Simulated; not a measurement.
What does the program print for the nuclei with this input?

The cell is a Materials Project structure (computed, not necessarily an observed phase).

```yaml
crystal:
  lattice:
    - [6.71041, 0.0, 0.0]
    - [0.0, 5.08605, 0.0]
    - [0.0, 0.0, 8.464964]
  atoms:
    - { symbol: Li, position: [0.246991, 0.028733, 0.273131] }
    - { symbol: Li, position: [0.253009, 0.028733, 0.773131] }
    - { symbol: Li, position: [0.746991, 0.971267, 0.273131] }
    - { symbol: Li, position: [0.753009, 0.971267, 0.773131] }
    - { symbol: V, position: [0.989665, 0.545884, 0.978342] }
    - { symbol: V, position: [0.510335, 0.545884, 0.478342] }
    - { symbol: V, position: [0.489665, 0.454116, 0.978342] }
    - { symbol: V, position: [0.010335, 0.454116, 0.478342] }
    - { symbol: O, position: [0.036515, 0.315771, 0.303716] }
    - { symbol: O, position: [0.24613, 0.60829, 0.031437] }
    - { symbol: O, position: [0.25387, 0.60829, 0.531437] }
    - { symbol: O, position: [0.463485, 0.315771, 0.803716] }
    - { symbol: O, position: [0.536515, 0.684229, 0.303716] }
    - { symbol: O, position: [0.74613, 0.39171, 0.031437] }
    - { symbol: O, position: [0.75387, 0.39171, 0.531437] }
    - { symbol: O, position: [0.963485, 0.684229, 0.803716] }
    - { symbol: F, position: [0.085288, 0.178842, 0.611556] }
    - { symbol: F, position: [0.0634, 0.203158, 0.919978] }
    - { symbol: F, position: [0.4366, 0.203158, 0.419978] }
    - { symbol: F, position: [0.414712, 0.178842, 0.111556] }
    - { symbol: F, position: [0.585288, 0.821158, 0.611556] }
    - { symbol: F, position: [0.5634, 0.796842, 0.919978] }
    - { symbol: F, position: [0.9366, 0.796842, 0.419978] }
    - { symbol: F, position: [0.914712, 0.821158, 0.111556] }
kpoints:
  mp_grid: { grid: [4, 5, 3] }
scf:
  occupations: { method: fermi_dirac, width: 0.02 }
hamiltonian:
  xc: pbe
  pseudopotentials: { kind: paw }
output:
  forces: true
  stress: true
  populations: true
  efg:
    quadrupole_moments_barn: { Li: -0.0401, V: -0.052, O: -0.02558 }
    contact_densities: true
  write_density: true
  write_potential: true
  elf: true
  volumetric_format: npy
```

```sh
dft run input.yaml --threads 1 --pin off --max-ram 2560MiB --backend cpu --events-out ev --progress --plain --runs-dir out
```

Of the output, the block on the nuclei alone is shown; the set-up, the SCF iterations, energies, forces and stress are cut. One atom of each set with nearly equal values is shown.

```
--- PAW observables at the nuclei: V_zz in 10²¹ V/m², potentials from the cell's mean, atoms counted from 1 ---
  atom   1  Li V_zz =    -0.053648   η = 0.6483   by run symmetry: allowed   C_q = +0.0520 MHz
            electrostatic potential = -166.393444 V   contact ρ = 94.281533 e/Å³
  atom   5  V  V_zz =    -5.315925   η = 0.2323   by run symmetry: allowed   C_q = +6.6840 MHz
            electrostatic potential = -2683.135829 V   contact ρ = 66017.189631 e/Å³
  atom   9  O  V_zz =    -1.535802   η = 0.3165   by run symmetry: allowed   C_q = +0.9499 MHz
            electrostatic potential = -618.403177 V   contact ρ = 2160.747612 e/Å³
  atom  10  O  V_zz =    +4.286850   η = 0.6349   by run symmetry: allowed   C_q = -2.6515 MHz
            electrostatic potential = -618.800777 V   contact ρ = 2158.862611 e/Å³
  atom  17  F  V_zz =    +9.496758   η = 0.1290   by run symmetry: allowed
            electrostatic potential = -735.358272 V   contact ρ = 3127.672327 e/Å³
  atom  18  F  V_zz =    +9.560332   η = 0.0757   by run symmetry: allowed
            electrostatic potential = -735.390268 V   contact ρ = 3127.804938 e/Å³
```

The largest force is 1.0 eV/Å, so the atoms aren't at the calculated equilibrium and relaxing them would move these values. With these PAW files V_zz is typically within 2 to 3 % of all-electron values, but misses above 10 % occur on Li.

A run of the calculation behind this (24 atoms in its input) took 41 s of wall time on one thread of Intel Xeon 6975P-C (Granite Rapids), with a peak memory of 0.79 GiB. The host was shared, so the time is rough. The program was a development build.
